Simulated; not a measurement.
A relaxation computed with an electronic-structure code, from input to last step.

```yaml
crystal:
  lattice:
    - [6.3537, 0.0, 0.0]
    - [0.0, 6.8545, 0.0]
    - [0.0, 0.0, 4.3953]
  atoms:
    - { symbol: "Y", position: [0.3673, 0.25, 0.0591] }
    - { symbol: "Y", position: [0.1327, 0.75, 0.5591] }
    - { symbol: "Y", position: [0.8673, 0.25, 0.4409] }
    - { symbol: "Y", position: [0.6327, 0.75, 0.9409] }
    - { symbol: F, position: [0.5227, 0.25, 0.591] }
    - { symbol: F, position: [0.9773, 0.75, 0.091] }
    - { symbol: F, position: [0.0227, 0.25, 0.909] }
    - { symbol: F, position: [0.4773, 0.75, 0.409] }
    - { symbol: F, position: [0.1652, 0.0643, 0.3755] }
    - { symbol: F, position: [0.3348, 0.9357, 0.8755] }
    - { symbol: F, position: [0.6652, 0.4357, 0.1245] }
    - { symbol: F, position: [0.8348, 0.5643, 0.6245] }
    - { symbol: F, position: [0.8348, 0.9357, 0.6245] }
    - { symbol: F, position: [0.6652, 0.0643, 0.1245] }
    - { symbol: F, position: [0.3348, 0.5643, 0.8755] }
    - { symbol: F, position: [0.1652, 0.4357, 0.3755] }
basis:
  ecutwfc: 420
kpoints:
  mp_grid: { grid: [4, 4, 4] }
hamiltonian:
  xc: pbe
scf:
  occupations: { method: gaussian, width: 0.1 }
  lower_state_search: "off"
output:
  forces: true
  stress: true
  eigenvalues: true
relax:
  adjacent_minimum: "off"
  f_tol: 0.04
  max_steps: 70
  cell: { stress_tol: 0.4 }
```

```bash
dft run input.yaml --threads 1 --pin off --max-ram 2560MiB --backend cpu --events-out ev --progress --plain --runs-dir out
```

All numbers below come from DFT PBE, scalar-relativistic, plane waves, PAW.

Of 12 frames 10 are shown, positions in Å and forces in eV/Å; the SCF threshold varies from step to step. Steps run on the plane waves of an earlier cell, with a Pulay correction in the pressure. The basis is chosen afresh for the last frame, the zero of the energies, and at times for earlier ones too; energy and pressure step there, also at an unchanged geometry. Here that happened at steps 6 (-4 meV/atom, 0.6 GPa), 10 (-2 meV/atom, 0.2 GPa); the frames before carry an error of that size.

```xyz
16
Lattice="6.3537 0.0000 0.0000 0.0000 6.8545 0.0000 0.0000 0.0000 4.3953" Properties=species:S:1:pos:R:3:forces:R:3 pbc="T T T" step=1 free_energy_over_end_meV_per_atom=10.59 pressure_GPa=4.34
Y     2.3337    1.7136    0.2598    0.0639    0.0000   -0.0283
Y     0.8431    5.1409    2.4574   -0.0639    0.0000   -0.0283
Y     5.5106    1.7136    1.9379    0.0639    0.0000    0.0283
Y     4.0200    5.1409    4.1355   -0.0639    0.0000    0.0283
F     3.3211    1.7136    2.5976   -0.0204    0.0000    0.0348
F     6.2095    5.1409    0.4000    0.0204    0.0000    0.0348
F     0.1442    1.7136    3.9953   -0.0204    0.0000   -0.0348
F     3.0326    5.1409    1.7977    0.0204    0.0000   -0.0348
F     1.0496    0.4407    1.6504   -0.0222   -0.1094    0.0573
F     2.1272    6.4138    3.8481    0.0222    0.1094    0.0573
F     4.2265    2.9865    0.5472   -0.0222    0.1094   -0.0573
F     5.3041    3.8680    2.7449    0.0222   -0.1094   -0.0573
F     5.3041    6.4138    2.7449    0.0222    0.1094   -0.0573
F     4.2265    0.4407    0.5472   -0.0222   -0.1094   -0.0573
F     2.1272    3.8680    3.8481    0.0222   -0.1094    0.0573
F     1.0496    2.9865    1.6504   -0.0222    0.1094    0.0573
16
Lattice="6.4083 0.0000 0.0000 0.0000 6.9541 0.0000 0.0000 0.0000 4.4655" Properties=species:S:1:pos:R:3:forces:R:3 pbc="T T T" step=2 free_energy_over_end_meV_per_atom=7.76 pressure_GPa=-1.06
Y     2.3524    1.7385    0.2715    0.0266    0.0000   -0.0800
Y     0.8518    5.2156    2.5043   -0.0266    0.0000   -0.0800
Y     5.5566    1.7385    1.9612    0.0266    0.0000    0.0800
Y     4.0560    5.2156    4.1939   -0.0266    0.0000    0.0800
F     3.3544    1.7385    2.6572    0.0576    0.0000   -0.0076
F     6.2581    5.2156    0.4244   -0.0576    0.0000   -0.0076
F     0.1502    1.7385    4.0410    0.0576    0.0000    0.0076
F     3.0540    5.2156    1.8083   -0.0576    0.0000    0.0076
F     1.0489    0.4368    1.6726   -0.0124    0.0592   -0.0319
F     2.1553    6.5173    3.9053    0.0124   -0.0592   -0.0319
F     4.2530    3.0403    0.5601   -0.0124   -0.0592    0.0319
F     5.3595    3.9138    2.7929    0.0124    0.0592    0.0319
F     5.3595    6.5173    2.7929    0.0124   -0.0592    0.0319
F     4.2530    0.4368    0.5601   -0.0124    0.0592    0.0319
F     2.1553    3.9138    3.9053    0.0124    0.0592   -0.0319
F     1.0489    3.0403    1.6726   -0.0124   -0.0592   -0.0319
16
Lattice="6.4014 0.0000 0.0000 0.0000 6.9285 0.0000 0.0000 0.0000 4.4608" Properties=species:S:1:pos:R:3:forces:R:3 pbc="T T T" step=3 free_energy_over_end_meV_per_atom=6.91 pressure_GPa=-0.19
Y     2.3559    1.7321    0.2626    0.0083    0.0000   -0.0511
Y     0.8448    5.1964    2.4930   -0.0083    0.0000   -0.0511
Y     5.5566    1.7321    1.9678    0.0083    0.0000    0.0511
Y     4.0455    5.1964    4.1982   -0.0083    0.0000    0.0511
F     3.3579    1.7321    2.6494    0.0193    0.0000    0.0497
F     6.2442    5.1964    0.4191   -0.0193    0.0000    0.0497
F     0.1572    1.7321    4.0417    0.0193    0.0000   -0.0497
F     3.0435    5.1964    1.8113   -0.0193    0.0000   -0.0497
F     1.0514    0.4390    1.6642   -0.0254   -0.0076    0.0144
F     2.1493    6.4895    3.8945    0.0254    0.0076    0.0144
F     4.2521    3.0252    0.5662   -0.0254    0.0076   -0.0144
F     5.3500    3.9033    2.7966    0.0254   -0.0076   -0.0144
F     5.3500    6.4895    2.7966    0.0254    0.0076   -0.0144
F     4.2521    0.4390    0.5662   -0.0254   -0.0076   -0.0144
F     2.1493    3.9033    3.8945    0.0254   -0.0076    0.0144
F     1.0514    3.0252    1.6642   -0.0254    0.0076    0.0144
16
Lattice="6.3226 0.0000 0.0000 0.0000 6.9250 0.0000 0.0000 0.0000 4.5568" Properties=species:S:1:pos:R:3:forces:R:3 pbc="T T T" step=5 free_energy_over_end_meV_per_atom=6.37 pressure_GPa=0.05
Y     2.3208    1.7312    0.2318   -0.0091    0.0000   -0.0346
Y     0.8405    5.1937    2.5102    0.0091    0.0000   -0.0346
Y     5.4821    1.7312    2.0466   -0.0091    0.0000    0.0346
Y     4.0018    5.1937    4.3250    0.0091    0.0000    0.0346
F     3.3462    1.7312    2.7708    0.0052    0.0000    0.0020
F     6.1377    5.1937    0.4924   -0.0052    0.0000    0.0020
F     0.1849    1.7312    4.0644    0.0052    0.0000   -0.0020
F     2.9764    5.1937    1.7860   -0.0052    0.0000   -0.0020
F     1.0317    0.4392    1.6573    0.0001   -0.0004    0.0008
F     2.1296    6.4858    3.9357   -0.0001    0.0004    0.0008
F     4.1930    3.0233    0.6211    0.0001    0.0004   -0.0008
F     5.2909    3.9017    2.8995   -0.0001   -0.0004   -0.0008
F     5.2909    6.4858    2.8995   -0.0001    0.0004   -0.0008
F     4.1930    0.4392    0.6211    0.0001   -0.0004   -0.0008
F     2.1296    3.9017    3.9357   -0.0001   -0.0004    0.0008
F     1.0317    3.0233    1.6573    0.0001    0.0004    0.0008
16
Lattice="6.3226 0.0000 0.0000 0.0000 6.9250 0.0000 0.0000 0.0000 4.5568" Properties=species:S:1:pos:R:3:forces:R:3 pbc="T T T" step=6 free_energy_over_end_meV_per_atom=2.77 pressure_GPa=0.60
Y     2.3208    1.7312    0.2318   -0.0091    0.0000   -0.0343
Y     0.8405    5.1937    2.5102    0.0091    0.0000   -0.0343
Y     5.4821    1.7312    2.0466   -0.0091    0.0000    0.0343
Y     4.0018    5.1937    4.3250    0.0091    0.0000    0.0343
F     3.3462    1.7312    2.7708    0.0058    0.0000    0.0012
F     6.1377    5.1937    0.4924   -0.0058    0.0000    0.0012
F     0.1849    1.7312    4.0644    0.0058    0.0000   -0.0012
F     2.9764    5.1937    1.7860   -0.0058    0.0000   -0.0012
F     1.0317    0.4392    1.6573    0.0004   -0.0005    0.0002
F     2.1296    6.4858    3.9357   -0.0004    0.0005    0.0002
F     4.1930    3.0233    0.6211    0.0004    0.0005   -0.0002
F     5.2909    3.9017    2.8995   -0.0004   -0.0005   -0.0002
F     5.2909    6.4858    2.8995   -0.0004    0.0005   -0.0002
F     4.1930    0.4392    0.6211    0.0004   -0.0005   -0.0002
F     2.1296    3.9017    3.9357   -0.0004   -0.0005    0.0002
F     1.0317    3.0233    1.6573    0.0004    0.0005    0.0002
16
Lattice="6.2769 0.0000 0.0000 0.0000 6.9407 0.0000 0.0000 0.0000 4.6346" Properties=species:S:1:pos:R:3:forces:R:3 pbc="T T T" step=7 free_energy_over_end_meV_per_atom=2.32 pressure_GPa=0.26
Y     2.2967    1.7352    0.2069    0.0066    0.0000    0.0138
Y     0.8418    5.2055    2.5242   -0.0066    0.0000    0.0138
Y     5.4351    1.7352    2.1104    0.0066    0.0000   -0.0138
Y     3.9802    5.2055    4.4277   -0.0066    0.0000   -0.0138
F     3.3377    1.7352    2.8563   -0.0023    0.0000    0.0102
F     6.0776    5.2055    0.5390    0.0023    0.0000    0.0102
F     0.1992    1.7352    4.0956   -0.0023    0.0000   -0.0102
F     2.9392    5.2055    1.7783    0.0023    0.0000   -0.0102
F     1.0195    0.4432    1.6587   -0.0036    0.0020   -0.0056
F     2.1189    6.4975    3.9760    0.0036   -0.0020   -0.0056
F     4.1580    3.0272    0.6586   -0.0036   -0.0020    0.0056
F     5.2573    3.9135    2.9759    0.0036    0.0020    0.0056
F     5.2573    6.4975    2.9759    0.0036   -0.0020    0.0056
F     4.1580    0.4432    0.6586   -0.0036    0.0020    0.0056
F     2.1189    3.9135    3.9760    0.0036    0.0020   -0.0056
F     1.0195    3.0272    1.6587   -0.0036   -0.0020   -0.0056
16
Lattice="6.2181 0.0000 0.0000 0.0000 6.9343 0.0000 0.0000 0.0000 4.7673" Properties=species:S:1:pos:R:3:forces:R:3 pbc="T T T" step=8 free_energy_over_end_meV_per_atom=3.40 pressure_GPa=0.06
Y     2.2674    1.7336    0.1796    0.0271    0.0000    0.0684
Y     0.8417    5.2007    2.5632   -0.0271    0.0000    0.0684
Y     5.3765    1.7336    2.2041    0.0271    0.0000   -0.0684
Y     3.9508    5.2007    4.5877   -0.0271    0.0000   -0.0684
F     3.3428    1.7336    3.0157   -0.0203    0.0000   -0.0219
F     5.9845    5.2007    0.6320    0.0203    0.0000   -0.0219
F     0.2337    1.7336    4.1353   -0.0203    0.0000    0.0219
F     2.8754    5.2007    1.7516    0.0203    0.0000    0.0219
F     0.9982    0.4428    1.6536   -0.0148    0.0181    0.0198
F     2.1108    6.4915    4.0373    0.0148   -0.0181    0.0198
F     4.1073    3.0243    0.7300   -0.0148   -0.0181   -0.0198
F     5.2199    3.9100    3.1137    0.0148    0.0181   -0.0198
F     5.2199    6.4915    3.1137    0.0148   -0.0181   -0.0198
F     4.1073    0.4428    0.7300   -0.0148    0.0181   -0.0198
F     2.1108    3.9100    4.0373    0.0148    0.0181    0.0198
F     0.9982    3.0243    1.6536   -0.0148   -0.0181    0.0198
16
Lattice="6.2445 0.0000 0.0000 0.0000 6.9322 0.0000 0.0000 0.0000 4.7251" Properties=species:S:1:pos:R:3:forces:R:3 pbc="T T T" step=10 free_energy_over_end_meV_per_atom=0.36 pressure_GPa=0.13
Y     2.2795    1.7331    0.1924   -0.0021    0.0000    0.0000
Y     0.8428    5.1992    2.5550    0.0021    0.0000    0.0000
Y     5.4017    1.7331    2.1701   -0.0021    0.0000    0.0000
Y     3.9650    5.1992    4.5327    0.0021    0.0000    0.0000
F     3.3431    1.7331    2.9621    0.0004    0.0000   -0.0024
F     6.0236    5.1992    0.5996   -0.0004    0.0000   -0.0024
F     0.2208    1.7331    4.1256    0.0004    0.0000    0.0024
F     2.9014    5.1992    1.7630   -0.0004    0.0000    0.0024
F     1.0045    0.4439    1.6588    0.0033   -0.0016    0.0024
F     2.1177    6.4883    4.0214   -0.0033    0.0016    0.0024
F     4.1267    3.0222    0.7037    0.0033    0.0016   -0.0024
F     5.2399    3.9100    3.0663   -0.0033   -0.0016   -0.0024
F     5.2399    6.4883    3.0663   -0.0033    0.0016   -0.0024
F     4.1267    0.4439    0.7037    0.0033   -0.0016   -0.0024
F     2.1177    3.9100    4.0214   -0.0033   -0.0016    0.0024
F     1.0045    3.0222    1.6588    0.0033    0.0016    0.0024
16
Lattice="6.2078 0.0000 0.0000 0.0000 6.9301 0.0000 0.0000 0.0000 4.7806" Properties=species:S:1:pos:R:3:forces:R:3 pbc="T T T" step=11 free_energy_over_end_meV_per_atom=0.33 pressure_GPa=0.03
Y     2.2631    1.7325    0.1847   -0.0060    0.0000   -0.0032
Y     0.8408    5.1976    2.5750    0.0060    0.0000   -0.0032
Y     5.3670    1.7325    2.2056   -0.0060    0.0000    0.0032
Y     3.9447    5.1976    4.5960    0.0060    0.0000    0.0032
F     3.3255    1.7325    3.0145    0.0126    0.0000    0.0042
F     5.9862    5.1976    0.6241   -0.0126    0.0000    0.0042
F     0.2216    1.7325    4.1565    0.0126    0.0000   -0.0042
F     2.8823    5.1976    1.7662   -0.0126    0.0000   -0.0042
F     0.9985    0.4448    1.6683   -0.0049    0.0032   -0.0035
F     2.1054    6.4853    4.0586    0.0049   -0.0032   -0.0035
F     4.1024    3.0203    0.7220   -0.0049   -0.0032    0.0035
F     5.2093    3.9098    3.1124    0.0049    0.0032    0.0035
F     5.2093    6.4853    3.1124    0.0049   -0.0032    0.0035
F     4.1024    0.4448    0.7220   -0.0049    0.0032    0.0035
F     2.1054    3.9098    4.0586    0.0049    0.0032   -0.0035
F     0.9985    3.0203    1.6683   -0.0049   -0.0032   -0.0035
16
Lattice="6.2078 0.0000 0.0000 0.0000 6.9301 0.0000 0.0000 0.0000 4.7806" Properties=species:S:1:pos:R:3:forces:R:3 pbc="T T T" step=12 free_energy_over_end_meV_per_atom=0.00 pressure_GPa=0.05
Y     2.2631    1.7325    0.1847   -0.0059    0.0000   -0.0029
Y     0.8408    5.1976    2.5750    0.0059    0.0000   -0.0029
Y     5.3670    1.7325    2.2056   -0.0059    0.0000    0.0029
Y     3.9447    5.1976    4.5960    0.0059    0.0000    0.0029
F     3.3255    1.7325    3.0145    0.0127    0.0000    0.0040
F     5.9862    5.1976    0.6241   -0.0127    0.0000    0.0040
F     0.2216    1.7325    4.1565    0.0127    0.0000   -0.0040
F     2.8823    5.1976    1.7662   -0.0127    0.0000   -0.0040
F     0.9985    0.4448    1.6683   -0.0049    0.0032   -0.0036
F     2.1054    6.4853    4.0586    0.0049   -0.0032   -0.0036
F     4.1024    3.0203    0.7220   -0.0049   -0.0032    0.0036
F     5.2093    3.9098    3.1124    0.0049    0.0032    0.0036
F     5.2093    6.4853    3.1124    0.0049   -0.0032    0.0036
F     4.1024    0.4448    0.7220   -0.0049    0.0032    0.0036
F     2.1054    3.9098    4.0586    0.0049    0.0032   -0.0036
F     0.9985    3.0203    1.6683   -0.0049   -0.0032   -0.0036
```

Time: 5 min on 1 thread of Arm Neoverse V2, on a shared host, peak memory 0.63 GiB.

The k mesh is coarse.